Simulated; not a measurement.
# AlRh (Pm-3m): a series of runs, part 2 of 2

The steps go on from the part before.

### 4 Elastic constants, PBEsol

input.yaml

```yaml
crystal:
  lattice:
    - [2.97732247, 0.0, 0.0]
    - [0.0, 2.97732247, 0.0]
    - [0.0, 0.0, 2.97732247]
  atoms:
    - { symbol: Rh, position: [0.5, 0.5, 0.5] }
    - { symbol: Al, position: [0.0, 0.0, 0.0] }
hamiltonian:
  xc: pbesol
  pseudopotentials: { kind: paw }
kpoints:
  mp_grid: { grid: [8, 8, 8] }
scf:
  occupations: { method: fermi_dirac, width: 0.05 }
output:
  forces: true
  stress: true
elastic:
  mode: clamped_ion
  stencil: two_point
```

Potentials or basis: built-in PAW.

The run is started by

```
> dft run input.yaml --threads 2 --pin off --max-ram 5632MiB --backend cpu --events-out ev --progress --plain --runs-dir out
```

The program printed:

```text
Warning: RAYON_NUM_THREADS=2 ignored (pool sized by the plan → 2); use --threads N
Engine: dft, x86_64-unknown-linux-gnu
Pseudopotentials: kind: paw
Pseudopotential: Rh, paw, valence charge 17, recommended cutoff 420 eV (normal), Rh.paw
Pseudopotential: Al, paw, valence charge 3, recommended cutoff 420 eV (normal), Al.paw
Functional definition: PBEsol
  exchange = pbesol_x
  correlation = pbesol_c
Crystal: 2 atoms, lattice volume = 26.392 Å³
Basis set: ecut = 420 eV, 485 PW (Γ), exchange–correlation on 40×40×40 points (8 copies of the dense FFT grid, shifted against one another)
Bands: 14, of which v1, the nominal top of the filled ones, is band 10 counted from 1 (9 counted from 0)
Symmetry: 48 space group operations
Space group: Pm-3m (ITA 221), of the structure as read, at distance tolerance 3.0e-5 Å
k-points: 35 of 512
Non-local potential: Rh, projectors of the file, l = 0: 3, l = 1: 2, l = 2: 2, l = 3: 1
Non-local potential: Al, projectors of the file, l = 0: 2, l = 1: 2, l = 2: 1
PAW form: soft (Blöchl's): semilocal exchange-correlation on the pseudo side does not see the compensation charge
PAW frozen core: Rh, regenerated for the run's functional, and the local potential with it (the file was generated under x = pbe(κ = 0.804, μ = 0.2195149727645171), c = pbe(β = 0.06672455060314922))
PAW frozen core: Al, regenerated for the run's functional, and the local potential with it (the file was generated under x = pbe(κ = 0.804, μ = 0.2195149727645171), c = pbe(β = 0.06672455060314922))
PAW one-centre angular grid: Rh, 590 points (default); XC on 64 Gauss nodes
PAW one-centre angular grid: Al, 110 points (default); XC on 64 Gauss nodes
Initial density: superposition of atomic densities (neutral atoms: chi_scale 0, normalization atom), corrected by the library's trained network
Initial wavefunctions: pseudopotential atomic-orbital guess
Functional: x = pbesol(κ = 0.804, μ = 0.12345679012345678), c = pbesol(β = 0.046)
SCF iter   1: F=—  HF=-6865.467101 eV  |F-HF|=—  |Δ(HF+E_count)|=         —  Δρ=8.10e-3  dr2=1.80e-2  ethr=1.77e-3  ⟨swp⟩=5.2  Hψ=2470  notcnv=0
preconditioner: auto → none  [metal: Δε(μ)=0.063 eV  Ē_g=9.313 eV  σ=0.050 eV  W_gap=0.30  n_scr=6 (ndim 8)  ℏωp=25.0 eV  f_vac=0.000  D(μ)=0.93/eV (n_scr^D=6)  sad-step TF]
SCF iter   2: F=—  HF=-6865.464969 eV  |F-HF|=—  |Δ(HF+E_count)|=   2.13e-3  Δρ=4.22e-3  dr2=5.33e-3  ethr=9.00e-5  ⟨swp⟩=1.0  Hψ=770  notcnv=0
SCF iter   3: F=—  HF=-6865.463944 eV  |F-HF|=—  |Δ(HF+E_count)|=   1.02e-3  Δρ=3.75e-4  dr2=1.78e-5  ethr=2.66e-5  ⟨swp⟩=2.5  Hψ=644  notcnv=0
SCF iter   4: F=—  HF=-6865.463826 eV  |F-HF|=—  |Δ(HF+E_count)|=   1.18e-4  Δρ=4.81e-5  dr2=3.04e-7  ethr=8.88e-8  ⟨swp⟩=2.4  Hψ=787  notcnv=0
SCF iter   5: F=—  HF=-6865.463823 eV  |F-HF|=—  |Δ(HF+E_count)|=   2.83e-6  Δρ=5.04e-6  dr2=1.44e-9  ethr=1.52e-9  ⟨swp⟩=2.6  Hψ=848  notcnv=0
[... 66 lines left out ...]
  E_vpaw       = -276.994857  (= ΣTr[D̂ρ^β])
  E_aug_tail   = 0.000832  (compensation charges beyond the density's cutoff)
  E_ewald      = -2242.445331
  E_core_change = 0.295339  (= ΣΔE_core)
  E_smearing   = -0.007729  (= −TS)
  E_closure    = -0.000000  (closes the sum)
  Σ components = -6865.463823   (vs F -6865.463823, Δ=0.00e0)
--- Forces (eV/Å), atoms counted from 1 ---
  atom   1  Rh     0.00000000    -0.00000000     0.00000000
  atom   2  Al    -0.00000000    -0.00000000    -0.00000000
  max |Σ_I F_I| component: 6.37e-29 eV/Å
--- Stress (GPa, compression-positive) ---
       -0.959843      -0.000000       0.000000
       -0.000000      -0.959843       0.000000
        0.000000       0.000000      -0.959843
  P = ⅓ Tr σ = -0.9598 GPa (-9.598 kbar)
--- Band table (eV; the first three rows and the last of 35) ---
  k-point 0: bands = ["-61.7775", "-29.6703", "-29.6703", "-29.6703", "6.1294", "11.9996", "11.9996", "15.2882", "15.2882", "15.2882", "22.0234", "22.0234", "22.0234", "26.5355"]
  k-point 1: bands = ["-61.7760", "-29.6924", "-29.6685", "-29.6685", "6.4242", "12.0912", "12.0917", "15.0077", "15.0077", "15.3183", "20.6195", "22.5440", "22.5440", "26.0461"]
  k-point 2: bands = ["-61.7723", "-29.7455", "-29.6642", "-29.6642", "7.2715", "12.1366", "12.3253", "14.4332", "14.4332", "15.3920", "18.6055", "23.8414", "23.8414", "24.9720"]
  k-point 34: bands = ["-61.7469", "-29.7869", "-29.7869", "-29.7869", "11.0874", "11.0874", "11.0874", "16.5316", "16.5316", "18.7683", "19.8047", "19.8047", "19.8047", "23.7302"]
--- Elastic constants: 2 strain directions × 2 members + reference (group order 48) ---
  dense FFT box of the reference and of every strained cell: 20×20×20
  strains applied: 11, 23; error gains: componentwise 1.00 (the most a stress slope's error grows in a printed constant), spectral 1.73 (1 for all six strains in a standard setting)
  C = ∂σ_k/∂η_j (tension-positive GPa; Voigt order 11 22 33 23 13 12):
       301.743    159.057    159.057     -0.000     -0.000     -0.000
       159.057    301.743    159.057     -0.000     -0.000     -0.000
       159.057    159.057    301.743     -0.000     -0.000     -0.000
        -0.000     -0.000      0.000    117.989      0.000      0.000
        -0.000     -0.000      0.000     -0.000    117.989      0.000
        -0.000     -0.000      0.000      0.000      0.000    117.989
  reference stress σ⁰ (GPa):      0.960      0.960      0.960     -0.000     -0.000      0.000
  C* (energy form; C + prestress term) asymmetry max|C*_kj − C*_jk| = 2.842e-14 GPa — a small one proves nothing (zero by symmetry where the batch's group is 432, −43m or m−3m); a large one is finite-difference/SCF noise where every solve meets its electron count
  moduli (Voigt/Reuss/Hill, GPa): K = 206.62/206.62/206.62   G = 99.33/93.53/96.43   E = 250.34   ν = 0.298
  mechanically stable: yes (min eigenvalue of sym C = 117.99 GPa)
  strain η (Voigt 11):  stress-route row diagonal C_11 = 301.74 GPa, energy-path curvature d²(F+E_count+ΔE)/dδ²/Ω₀ = 301.54 GPa
         δ    σ_11 (GPa)             F (eV)   n_scf  n_hpsi   n_pw
    -2.000e-3       0.3464       -6865.4640531       7   18275    536
     2.000e-3       1.5533       -6865.4634159       6   16154    552
  strain η (Voigt 23):  stress-route row diagonal C_44 = 117.99 GPa, energy-path curvature d²(F+E_count+ΔE)/dδ²/Ω₀ = 117.21 GPa
         δ    σ_23 (GPa)             F (eV)   n_scf  n_hpsi   n_pw
    -2.000e-3      -0.2360       -6865.4637911       7   24880    536
     2.000e-3       0.2360       -6865.4637911       7   22435    536
```

elastic.tsv:

```text
# convention: tension-positive GPa; Voigt order 11 22 33 23 13 12; engineering shear strains; stresses and constants hold the Pulay correction, whose part of sigma0, of c and of each member's stress the lines and columns named pulay_correction_..._gpa give (of c_energy it is that of c and, on the columns of strains 1 to 3, that of sigma0; of a layer's constants it is that of c in the plane, times a tenth of its plane spacing in ang); where a line pulay_correction_withheld stands none holds it
[... 15 lines left out ...]
6	-1.5689008605e-29	-7.6066457849e-30	3.8535707769e-45	7.2716544412e-31	4.4815030507e-63	1.1798933910e2	3.7057778929e-16	3.7057778929e-16	3.7057778929e-16	7.2716544412e-31	4.4815030507e-63	1.1798933910e2	-2.4769612637e-32	2.2513987973e-32	-3.2073176521e-50	-2.0184153926e-34	-1.2439445264e-66	-9.5250662195e-2
```

Wall time 3.8 s (2 threads of AMD EPYC 7R43 (Zen 3), shared host); peak memory 0.39 GiB.

Results:

| Quantity | Value |
| --- | --- |
| Free energy | -6865.4638 eV |
| Pressure | -1.0 GPa |
| Band gap on the k mesh | none (metal or under the smearing width) |
| Clamped-ion elastic constants C11, C12, C44 | 302, 159, 118 GPa |
| Voigt bulk modulus | 207 GPa |

Levels at points of the mesh, in eV from the Fermi level:
```tsv
k point	band 8	band 9	band 10	band 11	band 12	band 13
(0.00, 0.00, 0.00)	-1.74	-1.74	-1.74	5.00	5.00	5.00
(0.00, 0.00, -0.50)	-3.25	-3.25	-1.53	0.26	6.59	9.86
(0.00, -0.50, -0.50)	-2.89	-2.59	-2.59	-0.57	3.42	4.39
(-0.50, -0.50, -0.50)	-0.49	-0.49	1.74	2.78	2.78	2.78
```

Elastic tensor in Voigt notation (GPa, ions clamped, in the Cartesian axes of the cell as first typed):
```
302 159 159   0   0   0
159 302 159   0   0   0
159 159 302   0   0   0
  0   0   0 118   0   0
  0   0   0   0 118   0
  0   0   0   0   0 118
```

Caveat: elastic constants of metals need much finer meshes, so these are rough; the PAW data sets come from PBE, with cores solved anew for the run's functional, which leaves a small shift of forces and pressure.

### 5 The runs side by side

| task | spin | k mesh | points for each segment of the path | q mesh | atoms under strain | gap on the mesh (eV) | pressure (GPa) |
| --- | --- | --- | --- | --- | --- | --- | --- |
| band structure | SOC, no magnetisation | 9 × 9 × 9 | 14 | - | - | none | -1.2 |
| phonons | off | 8 × 8 × 8 | 8 | 2 × 2 × 2 | - | none | - |
| elastic constants | off | 8 × 8 × 8 | - | - | clamped | none | -1.0 |

Alike in all rows: level PBEsol; potentials or basis built-in PAW; cell as given; cutoff (eV) 420; smearing fermi-dirac 0.05 eV.

Caveats: the PAW data sets come from PBE, with cores solved anew for the run's functional, which leaves a small shift of forces and pressure; elastic constants of metals need much finer meshes, so these are rough (some runs).

Total energies depend on the potentials used, so only differences within one code and one set of settings carry meaning.
